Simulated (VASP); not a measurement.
Write the native input for VASP 6.6.1 that does the following.

| Item | Value |
| --- | --- |
| Task | single point |
| Functional | PBE0(alpha) |
| Potentials or basis | VASP PAW PBE potentials, release 64 (Ti_sv, S) |
| Cutoff | 520 eV |
| k mesh | 5 × 5 × 4 |
| Occupations | fermi-dirac, width 0.05 eV |
| Spin | no spin polarisation |
| Share of exact exchange | 0.1 |
| Grid for exact exchange (PRECFOCK) | Fast |
| Exchange at q = 0 | truncated |
| Further INCAR settings | ALGO = Normal; EDIFF = 1e-06; NBANDS = 16 |

TiS:

```
CELL_PARAMETERS angstrom
3.26717 0.00000 0.00000
-1.63359 2.82945 0.00000
0.00000 0.00000 3.21706
ATOMIC_POSITIONS crystal
Ti 0.66667 0.33333 0.00000
S 0.00000 0.00000 0.50000
```

The cell comes from a database or a generator and needn't be the stable form of this composition.

The input as run:

POSCAR

```
TiS
1.0
    3.2671707815      0.0000000000      0.0000000000
   -1.6335853908      2.8294528953      0.0000000000
    0.0000000000      0.0000000000      3.2170621100
Ti S
1 1
Direct
    0.6666666667      0.3333333333      0.0000000000
    0.0000000000      0.0000000000      0.5000000000
```

INCAR.step1

```
SYSTEM = TiS
PREC = Accurate
ENCUT = 520
EDIFF = 1E-5
ISMEAR = -1
SIGMA = 0.05
LREAL = .FALSE.
LASPH = .TRUE.
NELM = 60
ALGO = Normal
ISIF = 2
LWAVE = .TRUE.
LCHARG = .FALSE.
NBANDS = 16
GGA = PE
```

INCAR.step2

```
SYSTEM = TiS
PREC = Accurate
ENCUT = 520
EDIFF = 1E-6
ISMEAR = -1
SIGMA = 0.05
LREAL = .FALSE.
LASPH = .TRUE.
NELM = 60
ALGO = Normal
ISIF = 2
LWAVE = .FALSE.
LCHARG = .FALSE.
GGA = PE
LHFCALC = .TRUE.
AEXX = 0.1
PRECFOCK = Fast
HFRCUT = -1
NBANDS = 16
ISTART = 1
```

KPOINTS

```
Automatic mesh
0
G
  5 5 4
  0 0 0
```

Potentials or basis: VASP PAW PBE potentials, release 64 (Ti_sv, S).

Command:

```bash
$ cat potpaw_PBE.64/Ti_sv/POTCAR potpaw_PBE.64/S/POTCAR > POTCAR
$ cp INCAR.step1 INCAR
$ mpirun -np 1 vasp_std > vasp.out
$ cp INCAR.step2 INCAR
$ mpirun -np 1 vasp_std > vasp.out
```

Results of the run:

```
Pressure               : -1.7 GPa
Band gap on the k mesh : none (metal or under the smearing width)
```

Caveat: the k mesh is coarse (spacing up to 0.49 Å⁻¹), so the values aren't converged, least of all with exact exchange; the PAW data sets were made with another functional, which shifts forces and pressure a little.

Wall time 3.7 min on 1 thread of AMD EPYC 9R45 96-Core Processor (Zen 5), on a shared host, peak memory 0.11 GiB.
